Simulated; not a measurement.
A plane-wave DFT run (scalar-relativistic PAW potentials unless the input names others): input and command.

```yaml
crystal:
  lattice:
    - [0.0, -3.6224438911, 0.0]
    - [0.0, 0.0, -4.963797418]
    - [18.9036257071, 0.0, 0.0]
  atoms:
    - { symbol: Ti, position: [0.75, 0.6294133798, 0.193146023] }
    - { symbol: Ti, position: [0.75, 0.6294133798, 0.5344463087] }
    - { symbol: Ti, position: [0.25, 0.3705866202, 0.0729316797] }
    - { symbol: Ti, position: [0.25, 0.3705866202, 0.4142319653] }
    - { symbol: Ti, position: [0.25, 0.1294133798, 0.2435818225] }
    - { symbol: Ti, position: [0.25, 0.1294133798, 0.5848821081] }
    - { symbol: Ti, position: [0.75, 0.8705866202, 0.0224958802] }
    - { symbol: Ti, position: [0.75, 0.8705866202, 0.3637961658] }
    - { symbol: Si, position: [0.75, 0.1463727589, 0.1480974058] }
    - { symbol: Si, position: [0.75, 0.1463727589, 0.4893976915] }
    - { symbol: Si, position: [0.25, 0.8536272411, 0.1179802969] }
    - { symbol: Si, position: [0.25, 0.8536272411, 0.4592805825] }
    - { symbol: Si, position: [0.25, 0.6463727589, 0.2886304397] }
    - { symbol: Si, position: [0.25, 0.6463727589, 0.6299307253] }
    - { symbol: Si, position: [0.75, 0.3536272411, 0.6600478343] }
    - { symbol: Si, position: [0.75, 0.3536272411, 0.3187475486] }
basis:
  ecutwfc: 420
  xc_grid: 2
kpoints:
  mp_grid: { grid: [11, 8, 3] }
hamiltonian:
  xc: pbesol
scf:
  occupations: { method: gaussian, width: 0.15 }
output:
  forces: true
  eigenvalues: true
  stress: true
```

```bash
dft run input.yaml --threads 2 --pin off --max-ram 5120MiB --backend cpu --events-out ev --progress --plain --runs-dir out
```

Abridged log:
```
Pseudopotentials: kind: paw
Pseudopotential: Ti, paw, valence charge 12, recommended cutoff 420 eV (normal)
Pseudopotential: Si, paw, valence charge 4, recommended cutoff 420 eV (normal)
Functional definition: PBEsol
Crystal: 16 atoms, lattice volume = 339.908 Å³
Basis set: ecut = 420 eV, 6639 PW (Γ), exchange–correlation on 50×72×256 points (8 copies of the dense FFT grid, shifted against one another)
Bands: 80, of which v1, the nominal top of the filled ones, is band 64 counted from 1 (63 counted from 0)
Symmetry: 2 space group operations
Space group: Pm (ITA 6), of the structure as read, at distance tolerance 7.0e-5 Å
k-points: 78 of 264 (time reversal used)
Initial density: superposition of atomic densities (neutral atoms: chi_scale 0, normalization atom), corrected by the library's trained network
Initial wavefunctions: pseudopotential atomic-orbital guess
Functional: x = pbesol(κ = 0.804, μ = 0.12345679), c = pbesol(β = 0.046)
SCF iter   1: F=—  HF=-24770.391170 eV  |F-HF|=—  |Δ(HF+E_count)|=         —  Δρ=2.03e-2  dr2=2.82e1  ethr=1.77e-3  ⟨swp⟩=7.6  Hψ=28229  notcnv=0
SCF iter   2: F=—  HF=-24770.054462 eV  |F-HF|=—  |Δ(HF+E_count)|=   3.37e-1  Δρ=8.55e-3  dr2=1.65e0  ethr=1.77e-3  ⟨swp⟩=2.1  Hψ=7884  notcnv=0  defer=364
SCF iter   3: F=—  HF=-24770.017494 eV  |F-HF|=—  |Δ(HF+E_count)|=   3.70e-2  Δρ=2.20e-3  dr2=2.42e-2  ethr=1.29e-3  ⟨swp⟩=2.4  Hψ=6599  notcnv=0  defer=364
SCF iter   4: F=—  HF=-24770.015118 eV  |F-HF|=—  |Δ(HF+E_count)|=   2.38e-3  Δρ=3.74e-4  dr2=1.29e-3  ethr=1.89e-5  ⟨swp⟩=2.0  Hψ=7794  notcnv=0  defer=332
SCF iter   5: F=—  HF=-24770.015196 eV  |F-HF|=—  |Δ(HF+E_count)|=   7.76e-5  Δρ=1.92e-4  dr2=3.25e-4  ethr=1.01e-6  ⟨swp⟩=2.5  Hψ=9702  notcnv=0  defer=320
SCF iter   6: F=—  HF=-24770.015185 eV  |F-HF|=—  |Δ(HF+E_count)|=   1.10e-5  Δρ=5.42e-5  dr2=2.54e-5  ethr=2.54e-7  ⟨swp⟩=2.0  Hψ=7232  notcnv=0  defer=313
SCF iter   7: F=—  HF=-24770.015004 eV  |F-HF|=—  |Δ(HF+E_count)|=   1.80e-4  Δρ=2.85e-5  dr2=8.13e-6  ethr=1.99e-8  ⟨swp⟩=2.2  Hψ=8958  notcnv=0  defer=209
SCF iter   8: F=—  HF=-24770.015005 eV  |F-HF|=—  |Δ(HF+E_count)|=   6.23e-7  Δρ=8.42e-6  dr2=4.52e-7  ethr=6.35e-9  ⟨swp⟩=2.0  Hψ=7164  notcnv=0  defer=209
SCF iter   9: F=—  HF=-24770.015005 eV  |F-HF|=—  |Δ(HF+E_count)|=   1.22e-7  Δρ=3.88e-6  dr2=1.07e-7  ethr=7.81e-11  ⟨swp⟩=17.4  Hψ=32021  notcnv=0
SCF iter  10: F=-24770.015005 eV  HF=-24770.015005 eV  |F-HF|=1.03e-8  |Δ(HF+E_count)|=   8.32e-9  Δρ=1.34e-6  dr2=1.64e-8  ethr=7.81e-11  ⟨swp⟩=5.0  Hψ=19177  notcnv=0
SCF 1 converged in 10 iterations: F = -24770.015005 eV  dr2 = 1.64e-8
SCF converged after 10 iterations
Free energy (F): -24770.015005 eV
Harris-Foulkes:  -24770.015005 eV  (|F-HF|=1.03e-8)
Internal energy: -24769.885501 eV  (E = F + TS)
E sigma→0 (E₀):  -24769.950253 eV
Entropy (-TS):   -0.129505 eV (-8.094 meV/atom)
Fermi energy:    7.725845 eV
--- Forces (eV/Å), atoms counted from 1 ---
  atom   1  Ti    -0.09225729     0.00000000     0.04903596
  atom   2  Ti    -0.66772778     0.00000000     0.25041240
  atom   3  Ti     0.05973096     0.00000000     0.03901905
  atom   4  Ti     0.09922876     0.00000000    -0.03609405
  atom   5  Ti    -0.02133927     0.00000000    -0.00938189
  atom   6  Ti    -0.59570634     0.00000000     0.05882303
  atom   7  Ti     1.16556027     0.00000000    -0.01080183
  atom   8  Ti     0.06737156     0.00000000     0.02429484
  atom   9  Si    -0.48239087     0.00000000    -0.06565588
  atom  10  Si     0.20702933     0.00000000     0.06963548
  atom  11  Si    -0.68466609     0.00000000    -0.04216115
  atom  12  Si    -0.01967985     0.00000000    -0.01159742
  atom  13  Si     0.06590055     0.00000000     0.04172219
  atom  14  Si     0.95595644     0.00000000     0.02999617
  atom  15  Si     0.00596237     0.00000000    -0.32064050
  atom  16  Si    -0.06300605     0.00000000    -0.06660563
--- Stress (GPa, compression-positive) ---
       -0.853138       0.000000      -0.141014
        0.000000      -2.178169       0.000000
       -0.141014       0.000000      -2.540807
  P = ⅓ Tr σ = -1.8574 GPa (-18.574 kbar)
```

Apart from outputs and empty bands, the input differs from a reference run on usual settings in basis.xc_grid: not typed → 2. The reference, at the same geometry (not necessarily relaxed), gave pressure -1.86 GPa, largest force 1.166 eV/Å, no gap on the mesh. This run converged in 10 SCF iterations (reference: 10) with an energy at zero smearing within 0.01 meV/atom of the reference's, pressure -1.86 GPa, largest force 1.166 eV/Å, no gap on the mesh.

The run took 57 s on 2 threads of AMD EPYC 9R45 96-Core Processor (Zen 5), with other jobs on the host, peak memory 1.6 GiB.